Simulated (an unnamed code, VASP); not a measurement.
# Two plane-wave programs on HSe

```
H Se
1.0
     0.00000    2.86345    2.86327
     1.69569    0.00000    2.86327
     1.69569    2.86345    0.00000
H Se
1 1
Cartesian
  0.0000 0.0000 0.0000
  1.6957 2.8635 2.8633
```

Alike in both runs: functional PBE; dispersion D3(BJ); k mesh 16 × 16 × 16; occupations gaussian, width 0.1 eV; no spin polarisation.

The unnamed code relaxed the structure, and its values are those at the end. VASP's run is a single point on that final structure, the one shown.

|  | VASP | unnamed code |
| --- | --- | --- |
| version | VASP 6.6.1 | unnamed code |
| potentials or method | VASP PAW PBE potentials, release 64 (H, Se) | scalar-relativistic, plane waves, PAW |
| plane-wave cutoff (eV) | 520 | 420 |
| valence electrons in the cell | 7 | 17 |

VASP gave:

| Property | Result |
| --- | --- |
| gap on the k mesh at the Fermi level (eV) | none |
| pressure (GPa) | 0.1 |

What did the unnamed code give for the same quantities?

gap on the k mesh at the Fermi level (eV): none; pressure (GPa): 0.0.

A gap of «none» marks a metal or a gap that the smearing closes. The two sets of potentials don't hold the same shells in valence.

Caveats: pairwise dispersion overbinds metals, which lowers pressure and volume.

How long it took:

|  | unnamed code | VASP |
| --- | --- | --- |
| wall time | 30 s | not given |
| run on | 1 thread | 1 core |
| processor | not recorded | AMD EPYC 7R43 (Zen 3) |
| launch command | `dft run input.yaml --threads 1 --pin off --max-ram 1331MiB --backend cpu --events-out ev --progress --plain --runs-dir out` | `mpirun -np 1 vasp_std > vasp.out` |

Each time is that of a single run on a shared host, so it is rough. The unnamed code's time covers its whole relaxation, of 2 steps. The unnamed code was a development build.
